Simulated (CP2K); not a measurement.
Set up this calculation in CP2K 2026.2, as the native input.

* Task: atomic charges
* Functional: LDA
* Potentials or basis: POTENTIAL_UZH Ti GTH-PBE-q12, C GTH-PBE-q4; TZVP-MOLOPT-PBE-GTH basis
* Density cutoff: 9184 eV
* k mesh: 11 × 11 × 11
* Occupations: fermi-dirac, width 0.05 eV
* Spin: no spin polarisation
* SCF solver: diagonalisation with k points
* Quickstep method: GPW
* EPS_DEFAULT: 1.0E-9
* EPS_SCF: 1.0E-6
* MAX_SCF: 100
* SCF_GUESS: ATOMIC
* k points reduced by the point group: yes
* Mesh centred on Gamma: yes
* CHOLESKY: OFF
* EPS_EIGVAL: 1.0E-7
* MIXING METHOD: BROYDEN_MIXING
* MIXING ALPHA: 0.4
* NBUFFER: 8
* NGRIDS: 4
* Basis sets: Ti TZVP-MOLOPT-PBE-GTH-q12, C TZVP-MOLOPT-PBE-GTH-q4
* Potentials: Ti GTH-PBE-q12 of POTENTIAL_UZH, C GTH-PBE-q4 of POTENTIAL_UZH
* ADDED_MOS: [13]
* Hirshfeld SHAPE_FUNCTION: GAUSSIAN
* VORONOI_RADII: COVALENT
* REL_CUTOFF (Ry): 60 Ry
* MIXING BETA (1/bohr): 1.5 1/bohr
* CUTOFF of the grids: 675 Ry

The system is TiC.

```
Ti C
1.0
     3.06279    0.00000    0.00000
     1.53139    2.65245    0.00000
     1.53139    0.88415    2.50076
Ti C
1 1
Direct
  0.00000 0.00000 0.00000
  0.50000 0.50000 0.50000
```

The cell is a database's computed one.

The input as run:

tic_charges.inp

```
&GLOBAL
  PROJECT tic_charges
  RUN_TYPE ENERGY_FORCE
  PRINT_LEVEL LOW
&END GLOBAL
&FORCE_EVAL
  METHOD QS
  STRESS_TENSOR ANALYTICAL
  &DFT
    BASIS_SET_FILE_NAME BASIS_MOLOPT_UZH
    POTENTIAL_FILE_NAME POTENTIAL_UZH
    &MGRID
      CUTOFF 675
      REL_CUTOFF 60
      NGRIDS 4
    &END MGRID
    &QS
      METHOD GPW
      EPS_DEFAULT 1.0E-9
    &END QS
    &KPOINTS
      SCHEME MONKHORST-PACK 11 11 11
      GAMMA_CENTERED T
      SYMMETRY T
      SYMMETRY_BACKEND SPGLIB
    &END KPOINTS
    &SCF
      SCF_GUESS ATOMIC
      EPS_SCF 1.0E-6
      MAX_SCF 100
      ADDED_MOS 13
      CHOLESKY OFF
      EPS_EIGVAL 1.0E-7
      &DIAGONALIZATION ON
        ALGORITHM STANDARD
      &END DIAGONALIZATION
      &MIXING ON
        METHOD BROYDEN_MIXING
        ALPHA 0.4
        BETA 1.5
        NBUFFER 8
      &END MIXING
      &SMEAR ON
        METHOD FERMI_DIRAC
        ELECTRONIC_TEMPERATURE 580.23
      &END SMEAR
    &END SCF
    &XC
      &XC_FUNCTIONAL
        &LDA_X
        &END LDA_X
        &LDA_C_PW
        &END LDA_C_PW
      &END XC_FUNCTIONAL
    &END XC
    &PRINT
      &KPOINTS ON
      &END KPOINTS
      &MULLIKEN ON
      &END MULLIKEN
      &MO ON
        ENERGIES T
        OCCUPATION_NUMBERS T
        &EACH
          QS_SCF 0
        &END EACH
        ADD_LAST NUMERIC
      &END MO
      &LOWDIN ON
      &END LOWDIN
      &HIRSHFELD ON
        SHAPE_FUNCTION GAUSSIAN
      &END HIRSHFELD
      &VORONOI ON
        VORONOI_RADII COVALENT
      &END VORONOI
    &END PRINT
  &END DFT
  &SUBSYS
    &CELL
      ABC 3.0627889610 3.0627889610 3.0627889610
      ALPHA_BETA_GAMMA 59.9999999997 60.0000000005 60.0000000004
      PERIODIC XYZ
    &END CELL
    &COORD
      Ti  0.0000000000 0.0000000000 0.0000000000
      C   3.0627889610 1.7683020311 1.2503783574
    &END COORD
    &KIND Ti
      BASIS_SET TZVP-MOLOPT-PBE-GTH-q12
      POTENTIAL GTH-PBE-q12
    &END KIND
    &KIND C
      BASIS_SET TZVP-MOLOPT-PBE-GTH-q4
      POTENTIAL GTH-PBE-q4
    &END KIND
    &PRINT
      &ATOMIC_COORDINATES ON
      &END ATOMIC_COORDINATES
      &CELL ON
      &END CELL
      &SYMMETRY ON
      &END SYMMETRY
    &END PRINT
  &END SUBSYS
  &PRINT
    &FORCES ON
    &END FORCES
    &STRESS_TENSOR ON
    &END STRESS_TENSOR
  &END PRINT
&END FORCE_EVAL
```

Potentials or basis: POTENTIAL_UZH Ti GTH-PBE-q12, C GTH-PBE-q4; TZVP-MOLOPT-PBE-GTH basis.

Launch:

```console
$ OMP_NUM_THREADS=1 cp2k.psmp -i tic_charges.inp -o tic_charges.out
```

It gave:

The pressure is -9.4 GPa. The band gap on the k mesh is none (metal or under the smearing width) and the mulliken charges are Ti -0.13; C +0.13 e. The hirshfeld charges are Ti -1.07; C +1.07 e. The voronoi charges are Ti -0.68; C +0.68 e.

Caveat: Hirshfeld charges from Gaussian shapes aren't those from atomic densities; Mulliken charges move with the basis; the potentials were made for another functional, which shifts forces and pressure; the basis of atomic orbitals isn't converged, which shifts pressures, moduli and gaps.

It took 110 s on 1 thread of Arm Neoverse V1, on a shared host, peak memory 0.32 GiB.
